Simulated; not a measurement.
Compressing Ti$_{2}$Ga: a fit and a missing row

Ti$_{2}$Ga, P6_3/mmc, a = 4.502 Å, c = 5.456 Å. The structure is a COD entry; whether it is the stable form wasn't checked. The program: r2SCAN, PAW, 500 eV, Γ-centred 9×9×8 mesh on 6 atoms, Gaussian smearing 0.10 eV; no spin polarisation. Shape and atoms are relaxed at each volume; pressure is positive in compression.

| V (Å³/atom) | P (GPa) |
| --- | --- |
| 15.000 | ? |
| 15.479 | 4.15 |
| 15.958 | 0.00 |
| 16.437 | -3.58 |
| 16.915 | -6.66 |

Question: Take V0 = 15.958 Å³/atom, fit the third-order Birch–Murnaghan form to the other rows, and predict the missing pressure.

Answer: With the Eulerian strain f = ½[(V0/V)^(2/3) − 1] and y = P/[3f(1 + 2f)^(5/2)], the form is the line y = B0 + 1.5 B0 (B0′ − 4) f. Rows (f, y): 0.01026, 128.2; -0.00976, 128.4; -0.01904, 128.5. Means f = -0.006180, y = 128.37; Σ(Δf)² = 0.0004485, ΣΔfΔy = -0.004574; the slope is their ratio. y = 128.3 − 10.20 f GPa, so B0 = 128.3 GPa and B0′ = 4 + 2 × (-10.20)/(3 × 128.3) = 3.95. At V = 15.000, f = 0.02107, y = 128.09 and P = 8.98 GPa. The run gave 8.98 GPa, the same to the digits shown. The form still works here, 33 % of the fitted range beyond its end.

Wall time of the runs with 6 atoms in the input, where recorded: r2SCAN fixed-volume relaxation (4 runs), 60 to 77 s each; r2SCAN cell relaxation, 2 min. They ran on one thread of Intel Xeon 6975P-C (Granite Rapids). Each time covers all that its run computed. The hosts were shared, so the times are rough. The program was a development build.
